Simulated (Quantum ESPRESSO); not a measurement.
Crystal: InAs.

```
CELL_PARAMETERS angstrom
0.00000 2.87730 2.87730
2.87730 0.00000 2.87730
2.87730 2.87730 0.00000
ATOMIC_POSITIONS crystal
In 0.50000 0.50000 0.50000
As 0.00000 0.00000 0.00000
```

Measurements of this composition are mostly on another form, of space group No. 216.

```yaml
Program: Quantum ESPRESSO 7.5
Task: single point
Functional: PBE
Potentials_or_basis: SSSP 1.3 efficiency PBE
Cutoff: 748 eV
Density_cutoff: 5987 eV
k_mesh: 8 × 8 × 8
Occupations: fermi-dirac, width 0.05 eV
Spin: no spin polarisation
```

On this cell: pressure 0.0 GPa; largest force zero by symmetry; band gap on the k mesh none (metal or under the smearing width).

The same run follows on a disturbed copy (atoms moved at random, drawn with an rms of 0.05 Å):

```xyz
2
Lattice="0.0000 2.8773 2.8773 2.8773 0.0000 2.8773 2.8773 2.8773 0.0000" Properties=species:S:1:pos:R:3 pbc="T T T"
In    2.8716    2.8785    2.9236
As   -0.0080    0.0323    0.0428
```

Question: What changes?

Answer: The energy (extrapolated to zero smearing) moves by +0.5 meV/atom; pressure 0.0 GPa; largest force 0.068 eV/Å; band gap on the k mesh none (metal or under the smearing width).

Forces in eV/Å, atoms in the order of the input:
```
In  -0.005  0.067 -0.008
As   0.005 -0.067  0.008
```

Stress tensor (GPa, compression positive):
```
-0.03  0.00  0.00
 0.00  0.07  0.00
 0.00  0.00 -0.03
```

Of two timed runs behind this (PBE single point; inputs of 2 atoms), the shorter took 26 s of wall time and the longer 2.3 min, on one thread of AMD EPYC 7R13 (Zen 3). Launch command of the longer: `OMP_NUM_THREADS=1 pw.x -in pw.in > pw.out`. The hosts were shared with other jobs, which can slow a run.
